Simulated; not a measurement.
**Sr2HN (R-3m) under strain**

Sr2HN (R-3m) from a database of computed structures, relaxed with r2SCAN in a PAW code. The symmetry is R-3m (No. 166, trigonal); a = 3.806 Å, c = 18.934 Å in the conventional setting, 19.79 Å³ an atom. Sr is surrounded by 3 N at 2.58 Å and 3 H at 2.84 Å; H is surrounded by 6 Sr at 2.84 Å; N is surrounded by 6 Sr at 2.58 Å.

The axes x, y and z are those of this cell:
```xyz
4
Lattice="1.9028 1.0986 6.3113 -1.9028 1.0986 6.3113 0.0000 -2.1972 6.3113" Properties=species:S:1:pos:R:3 pbc="T T T"
Sr    0.0000    0.0000   14.4186
Sr    0.0000    0.0000    4.5154
H     0.0000    0.0000    0.0000
N     0.0000    0.0000    9.4670
```

Unstrained: The PBE gap is indirect, 1.836 eV (k = (0.281, -1/2, -0.281) to L), below the direct gap of 1.846 eV at L. Least and direct gap differ so little that the kind isn't settled. The r2SCAN gap is indirect, 2.114 eV (k = (0.281, -1/2, -0.281) to L), below the direct gap of 2.121 eV at L. Least and direct gap differ so little that the kind isn't settled. HSE06 gives an indirect gap of 2.720 eV, from k = (0.281, -1/2, -0.281) to L; the least direct gap is 2.720 eV at L. Least and direct gap differ so little that the kind isn't settled. Meshes: PBE 8×8×8, r2SCAN 8×8×8, HSE06 6×6×6. Strains are changes of length per length. After each strain the atoms were relaxed again with r2SCAN within the symmetry that the strain leaves, so tilts or polar shifts that break it weren't tested; points keep the names that they have in the unstrained zone. Calculated for a static, non-magnetic cell.

Changes of the least gap in eV (an overlap counts as a negative gap):
```csv
strain,volume change (%),space group,PBE,r2SCAN,HSE06,"energy rise, r2SCAN (meV/atom)"
uniaxial -2.72 % along z,-2.7,R-3m,+0.004,+0.014,+0.014,3.0
isotropic -0.4 % on every length,-1.2,R-3m,-0.010,-0.008,-0.007,0.4
"biaxial +1.18 % in x and y, z held",+2.4,R-3m,+0.027,+0.025,+0.017,2.3
isotropic -4.11 % on every length,-11.8,R-3m,-0.099,-0.078,-0.062,47.5
```

Uniaxial -2.72 % along z, other directions held. HSE06: the gap goes from 2.720 to 2.734 eV (+0.014 eV); the edges go from (0.281, -1/2, -0.281) → L to (0.260, -1/2, -0.271) → L. Stress change with r2SCAN, compression positive: xx +0.59, yy +0.59, zz +1.78 GPa.

Isotropic -0.4 % on every length. HSE06: the gap goes from 2.720 to 2.713 eV (-0.007 eV). Stress change with r2SCAN, compression positive: xx +0.63, yy +0.63, zz +0.42 GPa. For HSE06, dE_g/d ln V = 0.5 eV over this step.

Biaxial +1.18 % in x and y, z held. HSE06: the gap goes from 2.720 to 2.737 eV (+0.017 eV); least and direct gap lie within 0.04 eV, so its kind isn't settled. Stress change with r2SCAN, compression positive: xx -1.52, yy -1.52, zz -0.40 GPa.

Isotropic -4.11 % on every length. HSE06: the gap goes from 2.720 to 2.658 eV (-0.062 eV); the edges go from (0.281, -1/2, -0.281) → L to (0.276, -1/2, -0.281) → L. Stress change with r2SCAN, compression positive: xx +7.96, yy +7.96, zz +5.62 GPa.

Where an edge lies off the special points, it is a point of the mesh or the k point where a search put PBE's edge or least direct gap, reused for the other functionals, whose own edges may lie a little apart.

Coordinates of k points refer to the reciprocal vectors of the primitive cell of the runs.

Wall-clock times with 4 atoms in the input: PBE single point (5 runs), 1.7 to 2.3 s each; r2SCAN single point (5 runs), 3.9 to 4.7 s each; HSE06 single point (5 runs), 99 s to 2 min each. They ran on 4 threads of Intel Xeon Platinum 8259CL (Skylake/Cascade Lake). Launch command: `dft run input.yaml --threads 4 --pin off --max-ram 4608MiB --backend cpu --events-out ev --progress --plain --runs-dir out`. This isn't a like-for-like benchmark. The hosts were shared, so the times are rough. The program was a development build.
